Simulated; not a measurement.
Crystal: BaAs2Pd2.

```xyz
5
Lattice="4.3761 0.0000 0.0000 0.0000 4.3761 0.0000 0.0000 0.0000 5.7855" Properties=species:S:1:pos:R:3 pbc="T T T"
Ba    0.0000    0.0000    0.0000
Pd    0.0000    2.1881    2.8927
Pd    2.1881    0.0000    2.8927
As    2.1881    2.1881    1.5927
As    2.1881    2.1881    4.1928
```

The cell is a database's computed one.

| Property | Result |
| --- | --- |
| Program | unnamed code |
| Task | relaxation of cell and atoms |
| Functional | PBEsol |
| Dispersion | D3(BJ) |
| Potentials or basis | built-in PAW |
| Cutoff | 420 eV (not typed: the program's choice for these potentials) |
| k mesh | 6 × 6 × 5 |
| Occupations | fermi-dirac, width 0.05 eV |
| Spin | no spin polarisation |

At the start: volume 22.16 Å³/atom.

**Question.** How do energy, volume and symmetry change on relaxing?

**Answer.** It ends after 6 steps and the volume is 20.05 Å³/atom (-9.5 %); space group P4/mmm (No. 123, to 0.05 Å).

Step by step:
```
step  energy change (eV)  largest force (eV/Å)  volume (Å³)
   1              0.0000                0.3479       110.80
   2             -0.2176                0.3794        98.91
   3             -0.2323                0.0995       100.57
   4             -0.2342                0.0096       100.25
   5             -0.2343                0.0004       100.23
   6             -0.2323                0.0001       100.23
```

Final structure:
```
CELL_PARAMETERS angstrom
4.26527 0.00000 0.00000
0.00000 4.26527 0.00000
0.00000 0.00000 5.50940
ATOMIC_POSITIONS crystal
Ba 0.00000 0.00000 0.00000
Pd 0.00000 0.50000 0.50000
Pd 0.50000 0.00000 0.50000
As 0.50000 0.50000 0.25266
As 0.50000 0.50000 0.74734
```

Caveat: the plane-wave basis is chosen anew once the cell has moved, so the energies of steps on either side of that aren't comparable; pairwise dispersion overbinds metals, which lowers pressure and volume; the PAW data sets come from PBE, with cores solved anew for the run's functional, which leaves a small shift of forces and pressure.

Cost: the PBEsol+D3(BJ) cell relaxation behind this (5 atoms in its input) needed 30 s (wall time) on 2 threads of Intel Xeon Platinum 8259CL (Skylake/Cascade Lake), with a peak memory of 0.57 GiB. Launch command: `dft run input.yaml --threads 2 --pin off --max-ram 5632MiB --backend cpu --events-out ev --progress --plain --runs-dir out`. The host was shared with other jobs. The program was a development build.
